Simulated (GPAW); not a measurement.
The system is CuCl.

```
Cu Cl
1.0
     1.91716    1.10687    3.06856
    -1.91716    1.10687    3.06856
     0.00000   -2.21374    3.06856
Cu Cl
1 1
Direct
  0.98729 0.98729 0.98729
  0.24571 0.24571 0.24571
```

The cell is a database's computed one.

Base run:

```yaml
Program: GPAW 26.7.0
Functional: PBE
Potentials_or_basis: GPAW PAW data sets (gpaw-data 1.2.1)
Cutoff: 500 eV
Basis: pw
k_mesh: 7 × 7 × 7
Occupations: fermi-dirac, width 0.001 eV
Spin: no spin polarisation
Hubbard_terms: Cu d U = 6.0 eV
```

Its results: band gap on the k mesh 1.81 eV, direct; electronic dielectric tensor (diagonal) 3.70, 3.70, 3.56.

Q: The run is repeated on the same cell with these changes: hubbard terms from Cu d U = 6.0 eV to Cu d U = 2.0 eV. What comes out?

A: Band gap on the k mesh 0.96 eV, direct; electronic dielectric tensor (diagonal) 4.44, 4.44, 4.19.

Caveats: the long-wavelength limit can be off by several per cent where d states take part; response on these states lacks terms of the Hamiltonian; an odd mesh through Γ misses points on the zone boundary, where band edges often lie.

Of two timed runs behind this (inputs of 2 atoms), the shorter took 4.8 min of wall time and the longer 5.5 min, on one thread of Intel Xeon at 2.5 GHz (Skylake/Cascade Lake). The hosts were shared, so the times are rough.
